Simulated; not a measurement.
A 6-atom cell of PbBrF started from a crystallographic database, relaxed with r2SCAN+rVV10 in a PAW code. Space group P4/nmm (No. 129), tetragonal; conventional cell a = 4.170 Å, c = 7.555 Å, 21.90 Å³ an atom. Pb is surrounded by 4 F at 2.54 Å and 4 Br at 3.18 Å; Br is surrounded by 4 Pb at 3.18 Å and 4 F at 3.37 Å; F is surrounded by 4 Pb at 2.54 Å and 4 Br at 3.37 Å.

The axes x, y and z are those of this cell:
```
CELL_PARAMETERS angstrom
4.17047 0.00000 0.00000
0.00000 4.17047 0.00000
0.00000 0.00000 7.55541
ATOMIC_POSITIONS crystal
Pb 0.00000 0.50000 0.19177
Pb 0.50000 0.00000 0.80823
Br 0.00000 0.50000 0.65038
Br 0.50000 0.00000 0.34962
F 0.50000 0.50000 0.00000
F 0.00000 0.00000 0.00000
```

Unstrained: The PBE gap is direct at Z: 2.545 eV. With r2SCAN the gap is 2.967 eV and direct, at Z. HSE06 gives a direct gap of 3.505 eV at Z. Meshes: PBE 6×6×4, r2SCAN 6×6×4, HSE06 4×4×2. Strains are changes of length per length. After each strain the atoms were relaxed again with r2SCAN+rVV10 within the symmetry that the strain leaves, so tilts or polar shifts that break it weren't tested; points keep the names that they have in the unstrained zone. The values are computed, spin-unpolarised, and not measurements.

Question: Estimate what biaxial -3.4 % in x and y, z held does to the gap.

Answer: PBE: the gap goes from 2.545 to 2.587 eV (+0.042 eV). r2SCAN: the gap goes from 2.967 to 3.002 eV (+0.035 eV). HSE06: the gap goes from 3.505 to 3.511 eV (+0.006 eV).

Question: Estimate what uniaxial +4.88 % along y, other directions held does to the gap.

Answer: PBE: the gap goes from 2.545 to 2.488 eV (-0.057 eV). r2SCAN: the gap goes from 2.967 to 2.912 eV (-0.055 eV). HSE06: the gap goes from 3.505 to 3.465 eV (-0.040 eV).

Question: Estimate what isotropic +1.55 % on every length does to the gap.

Answer: PBE: the gap goes from 2.545 to 2.502 eV (-0.043 eV). r2SCAN: the gap goes from 2.967 to 2.928 eV (-0.039 eV). HSE06: the gap goes from 3.505 to 3.486 eV (-0.019 eV).

Spin-orbit coupling is left out; in compounds of Pb, Bi, Tl or Hg it can lower a gap by up to about 1 eV, split its edges or invert the bands.

The meshes of the hybrids are coarse, so their gaps aren't converged to the digits shown.

Wall times with 6 atoms in the input: PBE single point (4 runs), 2.2 to 3.6 s each; r2SCAN single point (4 runs), 5.2 to 8.2 s each; HSE06 single point (4 runs), 36 to 45 s each. They ran on 4 threads of Arm Neoverse V2. Launch command: `dft run input.yaml --threads 4 --pin off --max-ram 4608MiB --backend cpu --events-out ev --progress --plain --runs-dir out`. Each time covers all that its run computed. The hosts were shared, so the times are rough. The program was a development build.
